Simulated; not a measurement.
**Structures of BP: which is lowest?**

Plane-wave DFT with scalar-relativistic PAW potentials, cutoff 420 eV, Γ-centred meshes chosen by cell and gap, Gaussian smearing with energies taken to zero width. Every cell was relaxed (cell and atoms) in a run of its own, within the symmetry of its start. Functional: LDA.

Relaxed structures (starts from databases or built by putting these elements on another compound's sites):
A. P6_3mc, 4 atoms in the computed cell, a = 3.158 Å, c = 5.241 Å; sites (symmetry × multiplicity) B 3m. × 2, P 3m. × 2; start: database
B. F-43m, 2 atoms in the computed cell, a = 4.491 Å; sites (symmetry × multiplicity) B -43m × 4, P -43m × 4; start: database

Task: Rank them by energy. Could pressure change the order?

Result:
```tsv
structure	group	E − E(lowest) (meV/atom)	V (Å³/atom)	gap on mesh (eV)
B	F-43m	0.0	11.32	1.15
A	P6_3mc	9.6	11.32	0.79
```

B is lowest, 10 meV/atom under A. The two lowest differ in volume by under 3 %, too little for a first-order estimate of what pressure does to that pair (other pairs aren't weighed here); with rigid cells even 3 % in favour of the higher one would need about 5 GPa. Other structures may lie lower than all of these, and vibrations aren't counted.

Time and hardware: of two timed runs behind this (LDA cell relaxation; inputs of 2 to 4 atoms), the shorter took 21 s of wall time and the longer 25 s, on one thread of Intel Xeon Platinum 8488C (Sapphire Rapids) or Intel Xeon at 2.5 GHz (Skylake/Cascade Lake). The hosts were shared, and the program was a development build.
